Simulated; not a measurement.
Wanted: the native input for a run.

```
Task                : relaxation of cell and atoms
Functional          : PBEsol
Potentials or basis : built-in PAW
Cutoff              : 420 eV (not typed: the program's choice for these potentials)
k mesh              : 5 × 7 × 3
Occupations         : fermi-dirac, width 0.05 eV
Spin                : no spin polarisation
```

The system is HfTe3.

```
CELL_PARAMETERS angstrom
5.94675 0.00000 0.00000
0.00000 3.98451 0.00000
-1.41911 0.00000 10.32160
ATOMIC_POSITIONS crystal
Hf 0.71275 0.25000 0.84097
Hf 0.28725 0.75000 0.15903
Te 0.09764 0.25000 0.32667
Te 0.90236 0.75000 0.67333
Te 0.23738 0.25000 0.95047
Te 0.76262 0.75000 0.04953
Te 0.56135 0.25000 0.32003
Te 0.43865 0.75000 0.67997
```

The cell is a database's computed one.

These files were run (other wordings do the same):

input.yaml

```yaml
crystal:
  lattice:
    - [5.9467529013, 0.0, 0.0]
    - [0.0, 3.98450764, 0.0]
    - [-1.4191061618, 0.0, 10.3215976406]
  atoms:
    - { symbol: Hf, position: [0.71274508, 0.25, 0.84097463] }
    - { symbol: Hf, position: [0.28725492, 0.75, 0.15902537] }
    - { symbol: Te, position: [0.0976441, 0.25, 0.32667073] }
    - { symbol: Te, position: [0.9023559, 0.75, 0.67332927] }
    - { symbol: Te, position: [0.23737621, 0.25, 0.95047037] }
    - { symbol: Te, position: [0.76262379, 0.75, 0.04952963] }
    - { symbol: Te, position: [0.56135112, 0.25, 0.3200264] }
    - { symbol: Te, position: [0.43864888, 0.75, 0.6799736] }
hamiltonian:
  xc: pbesol
  pseudopotentials: { kind: paw }
kpoints:
  mp_grid: { grid: [5, 7, 3] }
scf:
  occupations: { method: fermi_dirac, width: 0.05 }
output:
  forces: true
  stress: true
  eigenvalues: true
  write_density: true
  write_potential: true
  elf: true
  volumetric_format: npy
relax:
  f_tol: 0.01
  max_steps: 40
  cell: { stress_tol: 0.05 }
```

Potentials or basis: built-in PAW.

Command:

```sh
$ dft run input.yaml --threads 4 --pin off --max-ram 11264MiB --backend cpu --events-out ev --progress --plain --runs-dir out
```

It gave:

- Relaxed volume: 27.99 Å³/atom
- Relaxed cell: a = 5.858 Å, b = 3.855 Å, c = 10.011 Å, α = 90.00°, β = 97.87°, γ = 90.00°
- Space group after relaxing (to 0.05 Å): P2_1/m (No. 11)
- Energy gained by relaxing: 22.3 meV/atom
- Ionic steps: 9
- Pressure after relaxing: 0.0 GPa
- Largest force after relaxing: 0.003 eV/Å
- Band gap on the k mesh: none (metal or under the smearing width)

Caveat: the plane-wave basis is chosen anew once the cell has moved, so the energies of steps on either side of that aren't comparable; this functional lacks dispersion, which binds the layers, so the pressure and a relaxed spacing across them are unreliable; the PAW data sets come from PBE, with cores solved anew for the run's functional, which leaves a small shift of forces and pressure.

Run time: 100 s on 4 threads of Arm Neoverse V2 (shared host), peak memory 1.1 GiB.
